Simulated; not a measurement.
**HfTaCN under changes of volume**

One of the cells (11.570 Å³/atom); the others are scaled copies at fixed shape and fractional positions:

```
Ta Hf N C
1.0
     1.59696    0.92200    5.23866
    -1.59696    0.92200    5.23866
     0.00000   -1.84401    5.23866
Ta Hf N C
1 1 1 1
Direct
  0.25366 0.25366 0.25366
  0.74708 0.74708 0.74708
  0.50174 0.50174 0.50174
  0.99753 0.99753 0.99753
```

The cell comes from a database or a generator and needn't be the stable form of this composition.

```yaml
Program: an electronic-structure code
Functional: r2SCAN
Potentials_or_basis: all-electron LAPW, scalar-relativistic
Cutoff: 308 eV (chosen from the basis error)
Basis_error_allowed: 0.002 eV/atom
k_mesh: 10 × 10 × 10
Occupations: fermi-dirac, width 0.05 eV
Spin: no spin polarisation
```

| volume (Å³/atom) | energy over the lowest point (meV/atom) | pressure (GPa) | largest force (eV/Å) |
| --- | --- | --- | --- |
| 10.876 | 26.75 | 16.6 | 0.288 |
| 11.107 | 8.28 | 9.2 | 0.172 |
| 11.339 | 0.00 | 2.5 | 0.063 |
| 11.570 | 0.92 | -3.6 | 0.058 |
| 11.802 | 10.12 | -9.0 | 0.135 |
| 12.033 | ? | ? | ? |
| 12.264 | 50.13 | -18.3 | 0.309 |

What does the run at 12.033 Å³/atom give?

Energy over the lowest point 26.77 meV/atom; pressure -13.9 GPa; largest force 0.225 eV/Å.

Worked out: A Birch-Murnaghan fit of order 3 (a polynomial in V^(-2/3)) to the other rows has its minimum at 11.43 Å³/atom with B0 = V·E''(V) = 301 GPa and B' = 4.1 at fixed shape and positions, which overstates the stiffness. It gives 26.77 meV/atom at 12.033 Å³/atom, against the run's 26.77, and -dE/dV = -13.9 GPa, against -13.9.

Energies are extrapolated to zero smearing.

Cost: 7 timed runs behind this (r2SCAN single point; inputs of 4 atoms) took 2.4 to 2.9 min of wall time each (median 2.7 min), on 2 threads of Arm Neoverse V1. Launch command: `dft run input.yaml --threads 2 --pin off --max-ram 8192MiB --backend cpu --events-out ev --progress --plain --runs-dir out`. The hosts were shared, so the times are rough. The program was a development build.
